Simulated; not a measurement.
# SiRu: the effect of functional

SiRu:

```
CELL_PARAMETERS angstrom
2.89655 0.00000 0.00000
0.00000 2.89655 0.00000
0.00000 0.00000 2.89655
ATOMIC_POSITIONS crystal
Ru 0.00000 0.00000 0.00000
Si 0.50000 0.50000 0.50000
```

The cell comes from a database or a generator and needn't be the stable form of this composition.

The cell isn't the ideal one: volume scaled by 0.98.

Alike in all runs:

* Program: an electronic-structure code
* Task: single point
* Potentials or basis: all-electron LAPW, scalar-relativistic
* Cutoff: 254 eV (chosen from the basis error)
* Basis error allowed: 0.001 eV/atom
* k mesh: 9 × 9 × 9
* Occupations: fermi-dirac, width 0.05 eV
* Spin: no spin polarisation

```csv
functional,pressure (GPa)
LDA,-0.6
PBEsol,4.3
r2SCAN,?
```

**Question.** What does the run with functional r2SCAN give?

**Answer.** Pressure 5.5 GPa.

Timing: 3 timed runs behind this (inputs of 2 atoms) took 15 to 19 s of wall time each, on one thread of Intel Xeon at 2.5 GHz (Skylake/Cascade Lake). The hosts were shared, so the times are rough. The program was a development build.
